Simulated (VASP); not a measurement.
# GaAs, bands with their orbital characters: which settings are enough?

GaAs, F-43m (no. 216), 2 atoms in the cell. R2SCAN, projected bands; PAW potentials As, Ga_d (PBE set). VASP 6.6.1.

Wanted: smallest gap over path and mesh within 0.01 eV; orbital make-up of the valence top within 0.02; orbital make-up of the conduction bottom within 0.02.

POSCAR:
```
GaAs
1.0
    0.0000000000      2.8268500000      2.8268500000
    2.8268500000      0.0000000000      2.8268500000
    2.8268500000      2.8268500000      0.0000000000
As Ga
1 1
Direct
    0.7500000000      0.7500000000      0.7500000000
    0.0000000000      0.0000000000      0.0000000000
```

The series start from Cutoff ENCUT (eV): 500; k mesh: 7 × 7 × 7; PREC: Accurate; Solver at the extra k points: default. Each series keeps the choices made before it, and each single choice may use up half of a tolerance.

## Cutoff ENCUT (eV)

| Cutoff ENCUT (eV) | Smallest gap over path and mesh (eV) | Orbital make-up of the valence top, largest deviation | Orbital make-up of the conduction bottom, largest deviation | Time (s) |
|---|---|---|---|---|
| 300 | 0.995 | 0.001 | 0.000 | 40 |
| 400 | 0.996 | 0.001 | 0.000 | 87 |
| 500 | 0.996 | 0.000 | 0.000 | 120 |
| 700 (reference) | 0.996 | 0.000 | 0.000 | 150 |

Chosen: 300, the loosest value from which every tighter one stays within half of the tolerance.

## k mesh

| k mesh | Smallest gap over path and mesh (eV) | Orbital make-up of the valence top, largest deviation | Orbital make-up of the conduction bottom, largest deviation | Time (s) |
|---|---|---|---|---|
| 3 × 3 × 3 | 0.981 | 0.005 | 0.002 | 32 |
| 5 × 5 × 5 | 0.993 | 0.001 | 0.000 | 36 |
| 7 × 7 × 7 | 0.995 | 0.001 | 0.000 | 40 |
| 9 × 9 × 9 | 0.995 | 0.000 | 0.000 | 50 |
| 12 × 12 × 12 (reference) | 0.995 | 0.000 | 0.000 | 67 |

Chosen: 5 × 5 × 5.

## PREC

| PREC | Smallest gap over path and mesh (eV) | Orbital make-up of the valence top, largest deviation | Orbital make-up of the conduction bottom, largest deviation | Time (s) |
|---|---|---|---|---|
| Accurate | 0.993 | 0.000 | 0.000 | 36 |
| Normal | 0.994 | 0.001 | 0.000 | 30 |
| Single | 0.993 | 0.000 | 0.000 | 32 |

Chosen: Accurate; no other choice that stays within half of the tolerance saves 30 % of the time.

## Solver at the extra k points

| Solver at the extra k points | Smallest gap over path and mesh (eV) | Orbital make-up of the valence top, largest deviation | Orbital make-up of the conduction bottom, largest deviation | Time (s) |
|---|---|---|---|---|
| default | 0.993 | 0.000 | 0.000 | 36 |
| KPOINTS_OPT_MODE 2 | 0.993 | 0.000 | 0.000 | 44 |
| KPOINTS_OPT_NKBATCH 4 | 0.993 | 0.000 | 0.000 | 32 |

Chosen: default.

## All choices together

| Input | Smallest gap over path and mesh (eV) | Orbital make-up of the valence top, largest deviation | Orbital make-up of the conduction bottom, largest deviation | Time (s) |
|---|---|---|---|---|
| program defaults, k points 0.5 per Å apart (naive) | 0.995 | 0.003 | 0.000 | 8.1 |
| chosen settings | 0.993 | 0.002 | 0.000 | 36 |
| reference settings throughout | 0.996 | 0.000 | 0.000 | 245 |

The tolerance is met.

The naive input against the chosen one: 4 × 4 × 4 k points instead of 5 × 5 × 5; PREC left to the program instead of Accurate; ENCUT left to the program instead of 300; EDIFF left to the program instead of 1e-6; ISMEAR left to the program instead of 0; SIGMA left to the program instead of 0.02; LASPH left to the program instead of yes.

## The input

INCAR:
```
ALGO = Normal ; EDIFF = 1E-6
ENCUT = 300 ; ISMEAR = 0
KPAR = 2 ; LASPH = True
LCHARG = False ; LMIXTAU = True
LORBIT = 11 ; LREAL = False
LWAVE = False ; METAGGA = R2SCAN
NBANDS = 16 ; NELM = 120
PREC = Accurate ; SIGMA = 0.02
```

KPOINTS:
```
Automatic mesh
0
Gamma
  5 5 5
  0 0 0
```

KPOINTS_OPT:
```
path GXWKGLUWLK,UX
10
line-mode
reciprocal
 0.0000000000  0.0000000000  0.0000000000  G
 0.5000000000  0.0000000000  0.5000000000  X

 0.5000000000  0.0000000000  0.5000000000  X
 0.5000000000  0.2500000000  0.7500000000  W

 0.5000000000  0.2500000000  0.7500000000  W
 0.3750000000  0.3750000000  0.7500000000  K

 0.3750000000  0.3750000000  0.7500000000  K
 0.0000000000  0.0000000000  0.0000000000  G

 0.0000000000  0.0000000000  0.0000000000  G
 0.5000000000  0.5000000000  0.5000000000  L

 0.5000000000  0.5000000000  0.5000000000  L
 0.6250000000  0.2500000000  0.6250000000  U

 0.6250000000  0.2500000000  0.6250000000  U
 0.5000000000  0.2500000000  0.7500000000  W

 0.5000000000  0.2500000000  0.7500000000  W
 0.5000000000  0.5000000000  0.5000000000  L

 0.5000000000  0.5000000000  0.5000000000  L
 0.3750000000  0.3750000000  0.7500000000  K

 0.6250000000  0.2500000000  0.6250000000  U
 0.5000000000  0.0000000000  0.5000000000  X
```

Commands:
```
cat potpaw_PBE.64/As/POTCAR potpaw_PBE.64/Ga_d/POTCAR > POTCAR
mpirun -np 2 vasp_std > vasp.out
```

The naive input happens to agree within the tolerance here, in 8.1 s.

The chosen input took VASP 6.6.1 36 s on 2 cores (Intel Xeon Platinum 8259CL @ 2.50GHz (Skylake/Cascade Lake)), a shared host.
